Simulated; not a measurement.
MgSe under changes of volume

One of the cells (26.170 Å³/atom); the others are scaled copies at fixed shape and fractional positions:

```
Se Mg
1.0
     0.00000    2.96893    2.96893
     2.96893    0.00000    2.96893
     2.96893    2.96893    0.00000
Se Mg
1 1
Direct
  0.75000 0.75000 0.75000
  0.00000 0.00000 0.00000
```

The cell comes from a database or a generator and needn't be the stable form of this composition.

* Program: an electronic-structure code
* Functional: PBE
* Potentials or basis: all-electron LAPW, scalar-relativistic
* Cutoff: 247 eV (chosen from the basis error)
* Basis error allowed: 0.0005 eV/atom
* k mesh: 8 × 8 × 8
* Occupations: fermi-dirac, width 0.05 eV
* Spin: no spin polarisation

```csv
volume (Å³/atom),energy over the lowest point (meV/atom),pressure (GPa),gap on the mesh (eV)
24.600,32.84,4.9,2.94
25.123,18.96,3.6,2.84
25.646,9.11,2.4,2.75
26.170,?,?,?
26.693,0.00,0.4,2.58
27.216,0.08,-0.5,2.49
27.740,2.88,-1.2,2.42
```

What does the run at 26.170 Å³/atom give?

Energy over the lowest point 2.90 meV/atom; pressure 1.4 GPa; gap on the mesh 2.66 eV.

Worked out: A Birch-Murnaghan fit of order 3 (a polynomial in V^(-2/3)) to the other rows has its minimum at 26.94 Å³/atom with B0 = V·E''(V) = 45 GPa and B' = 4.1. It gives 2.90 meV/atom at 26.170 Å³/atom, against the run's 2.90, and -dE/dV = 1.4 GPa, against 1.4. A straight line through the other rows of the gap, of slope -4.34 eV per unit of ln V (its deformation potential), gives 2.67 eV, against the run's 2.66.

Energies are extrapolated to zero smearing.

Spin-orbit coupling on Se is left out.

Cost: 7 timed runs behind this (PBE single point; inputs of 2 atoms) took 3 to 3.4 s of wall time each (median 3.1 s), on one thread of AMD EPYC 9R45 (Zen 5). Launch command: `dft run input.yaml --threads 1 --pin off --max-ram 3072MiB --backend cpu --events-out ev --progress --plain --runs-dir out`. The hosts were shared with other jobs. The program was a development build.
